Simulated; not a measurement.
# TaSeS: convergence and cost

One table from this session's results is given with a row withheld; the runs are named, their logs left out.

Program: an electronic-structure code. Level of theory: DFT r2SCAN, scalar-relativistic, plane waves, PAW. These are calculated values, not measurements.

1 further run of the same task is left out (it didn't finish).

### The structure to begin with

It takes space group P3m1 (No. 156, trigonal). Conventional cell: a = 3.433 Å, b = 3.433 Å, c = 6.400 Å, α = 90.00°, β = 90.00°, γ = 120.00°. Ta (site symmetry 3m) is surrounded by 3 S at 2.49 Å and 3 Se at 2.62 Å. Se (site symmetry 3m) has 3 Ta at 2.62 Å as nearest neighbours. S (site symmetry 3m) is surrounded by 3 Ta at 2.49 Å.

Coordinates:

```cif
data_structure
_symmetry_space_group_name_H-M 'P3m1'
_symmetry_Int_Tables_number 156
_cell_length_a 3.4333
_cell_length_b 3.4333
_cell_length_c 6.3999
_cell_angle_alpha 90.000
_cell_angle_beta 90.000
_cell_angle_gamma 120.000
_cell_volume 65.33
loop_
_atom_site_label
_atom_site_type_symbol
_atom_site_symmetry_multiplicity
_atom_site_Wyckoff_symbol
_atom_site_fract_x
_atom_site_fract_y
_atom_site_fract_z
_atom_site_occupancy
Ta1 Ta 1 a 0.00000 0.00000 0.01060 1
Se1 Se 1 c 0.66667 0.33333 0.74391 1
S1 S 1 b 0.33333 0.66667 0.24549 1
```

The structure comes from the Materials Project (structure only); it is used as listed.

The first run:

Contents of input.yaml:

```yaml
crystal:
  lattice:
    - [3.4333277683, 0.0, 0.0]
    - [-1.7166638842, 2.9733490669, 0.0]
    - [0.0, 0.0, 6.39995]
  atoms:
    - { symbol: Ta, position: [0.0, 0.0, 0.010597] }
    - { symbol: Se, position: [0.66666667, 0.33333333, 0.743908] }
    - { symbol: S, position: [0.33333333, 0.66666667, 0.245495] }
basis:
  ecutwfc: 500
kpoints:
  mp_grid: { grid: [6, 6, 4] }
hamiltonian:
  xc: r2scan
scf:
  occupations: { method: gaussian, width: 0.1 }
output:
  forces: true
  stress: true
  eigenvalues: true
```

Steps of the session up to this table: Probe: one point at the start; The base run; K-point mesh set to 3×3×1; K-point mesh set to 3×3×2; K-point mesh set to 6×6×2; K-point mesh: 6×6×4; K-point mesh set to 9×9×4; K-point mesh set to 12×12×6; K-point mesh: 15×15×6.

One table of the session follows, with a row left open; its other results are not shown here.

It belongs to the step «What the k-point mesh changes». 

```
   mesh  ΔE (meV/atom)  pressure (GPa)  largest change of a force component (eV/Å)
  3×3×1           46.8           -2.12                                       0.431
  3×3×2           36.4           -2.33                                       0.238
  6×6×2           12.9           -1.72                                       0.073
  6×6×4              ?               ?                                           ?
  9×9×4           1.46           -1.83                                       0.014
12×12×6          -0.31           -1.88                                       0.017
15×15×6           0.01           -1.90                                       0.002
15×15×8           0.00           -1.90                                       0.000
```

Estimate the missing values for 6×6×4.

The run gave: ΔE (meV/atom): 12.7; pressure (GPa): -1.69; largest change of a force component (eV/Å): 0.072. In the column «ΔE (meV/atom)» it lies between 9×9×4 (1.46) and 6×6×2 (12.9).

Limits of these values: The error changes sign along the series, since a k mesh isn't variational, and a metal needs dense meshes to resolve its Fermi surface. The listed cell is far from this method's equilibrium (-1.9 GPa, forces up to 0.50 eV/Å), so its values are not those of the relaxed crystal. Spin polarisation is off in the runs that give these values; a magnetic solution could lie lower.

Timing: 9 of the runs behind this (r2SCAN single point; inputs of 3 atoms) took 2 to 34 s of wall time each (median 5 s), on 2 threads (processor not recorded). The program was a development build.
